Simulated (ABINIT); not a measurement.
The system is LaP.

```xyz
2
Lattice="0.0000 3.0125 3.0125 3.0125 0.0000 3.0125 3.0125 3.0125 0.0000" Properties=species:S:1:pos:R:3 pbc="T T T"
La    0.0000    0.0000    0.0000
P     3.0125    3.0125    3.0125
```

* Program: ABINIT 10.8.3 (patched build)
* Task: single point
* Functional: PBEsol
* Potentials or basis: PseudoDojo NC SR PBEsol v0.4.1 standard
* Cutoff: 1497 eV
* k mesh: 8 × 8 × 8
* Occupations: fermi-dirac, width 0.05 eV
* Spin: no spin polarisation

On this cell: pressure -1.8 GPa; largest force zero by symmetry; band gap on the k mesh none (metal or under the smearing width).

The same run follows on a disturbed copy (atoms moved at random, drawn with an rms of 0.05 Å):

```
CELL_PARAMETERS angstrom
0.00000 3.01250 3.01250
3.01250 0.00000 3.01250
3.01250 3.01250 0.00000
ATOMIC_POSITIONS crystal
La 0.01133 0.99369 0.99740
P 0.48701 0.49990 0.50433
```

**Question.** What changes?

**Answer.** The energy (extrapolated to zero smearing) moves by +3.7 meV/atom; pressure -1.7 GPa; largest force 0.196 eV/Å; band gap on the k mesh none (metal or under the smearing width).

Forces on the atoms (eV/Å):
```
La   0.090 -0.121 -0.126
P   -0.090  0.121  0.126
```

Stress tensor (GPa, compression positive):
```
-1.78  0.06  0.06
 0.06 -1.68 -0.07
 0.06 -0.07 -1.65
```

Run times: of two timed runs behind this (PBEsol single point; inputs of 2 atoms), the shorter took 91 s of wall time and the longer 15 min, on 4 MPI ranks of Intel Xeon Platinum 8488C (Sapphire Rapids). Launch command: `mpirun --bind-to none -np 4 abinit run.abi > log 2>&1`. The hosts were shared with other jobs.
